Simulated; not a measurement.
## One atom moved over a plane in TlSn

The calculation used DFT PBEsol, scalar-relativistic, plane waves, PAW. Cutoff 420 eV, Γ-centred 14×14×12 k-points, Gaussian smearing of 0.15 eV. Spin–orbit coupling is left out, which can shift energies with elements as heavy as these. No spin polarisation. Energies are free energies at this smearing, counted from the undisturbed cell; pressure is positive in compression.

Reference structure (as given, not relaxed at this level; it stands at -1.7 GPa, and it needn't be the usual structure):

```yaml
crystal:
  lattice:
    - [3.61473, 0.00000, 0.00000]
    - [0.00000, 3.61473, 0.00000]
    - [0.00000, 0.00000, 4.37500]
  atoms:
    - { symbol: Tl, position: [0.00000, 0.00000, 0.00000] }
    - { symbol: Sn, position: [0.50000, 0.50000, 0.50000] }
```

Atom 1 (Tl) is moved by p along (0.000, 1.000, 0.000) and q along (0.000, 0.000, 1.000) (Å), all else fixed. Points are written (p, q).

p was sampled at -0.200, -0.100, 0.000, 0.100, 0.200 and q at -0.200, -0.100, 0.000, 0.100, 0.200.

Where on the computed points is the energy highest, and how high?

At (-0.200, -0.200), (-0.200, 0.200), (0.200, -0.200), (0.200, 0.200): 0.07 eV/cell.

Away from (0, 0), which computed point is lowest?

(-0.100, 0.000), (0.100, 0.000): 0.00 eV/cell.

The map, in eV/cell:

```
 p \ q  -0.200  -0.100  0.000  0.100  0.200
-0.200    0.07    0.03   0.02   0.03   0.07
-0.100    0.05    0.02   0.00   0.02   0.05
 0.000    0.04    0.01   0.00   0.01   0.04
 0.100    0.05    0.02   0.00   0.02   0.05
 0.200    0.07    0.03   0.02   0.03   0.07
```

Run times: 9 of the runs behind this (PBEsol single point; inputs of 2 atoms) took 13 to 65 s of wall time each (median 60 s), on one thread of Arm Neoverse V1. Launch command: `dft run input.yaml --threads 1 --pin off --max-ram 2560MiB --backend cpu --events-out ev --progress --plain --runs-dir out`. The hosts were shared, and the program was a development build.
